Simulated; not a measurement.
LiFeAs:

```xyz
3
Lattice="-1.5099 1.5099 4.0037 1.5099 -1.5099 4.0037 1.5099 1.5099 -4.0037" Properties=species:S:1:pos:R:3 pbc="T T T"
As    0.0000    0.0000    6.8753
Fe    0.0000    0.0000    1.7015
Li    0.0000    0.0000    4.2806
```

Measurements of this composition are mostly on another form, of space group No. 129.

Base run:

```yaml
Program: an electronic-structure code
Functional: PBE
Potentials_or_basis: built-in PAW
Cutoff: "420 eV (not typed: the program's choice for these potentials)"
k_mesh: 10 × 10 × 10
Occupations: fermi-dirac, width 0.05 eV
Spin: collinear spin, ferromagnetic start
Starting_moments: "[0.0, 0.8, 0.0] μB"
Fixed_moment: 0.8 μB
```

Its results: pressure 1.9 GPa; site moments As -0.04; Fe +0.91; Li -0.02 μB; largest force 0.277 eV/Å.

Question: The run is repeated on the same cell with these changes: fixed moment from 0.8 μB to 3.8 μB; moments at the start from [0.0, 0.8, 0.0] to [0.0, 3.8, 0.0]. What comes out?

Answer: Pressure 27.5 GPa; site moments As +0.22; Fe +2.98; Li +0.11 μB; largest force 0.988 eV/Å.

Caveats: the total moment is fixed, so each spin has its own Fermi level; a cell with one magnetic atom can't hold antiferromagnetic order, which such compounds often take; the thresholds are loose for stress.

Time and hardware: of two timed runs behind this (PBE single point; inputs of 3 atoms), the shorter needed 8.5 s of wall time and the longer 18 s, on 2 threads of Arm Neoverse V2. Launch command: `dft run input.yaml --threads 2 --pin off --max-ram 5632MiB --backend cpu --events-out ev --progress --plain --runs-dir out`. The hosts were shared with other jobs. The program was a development build.
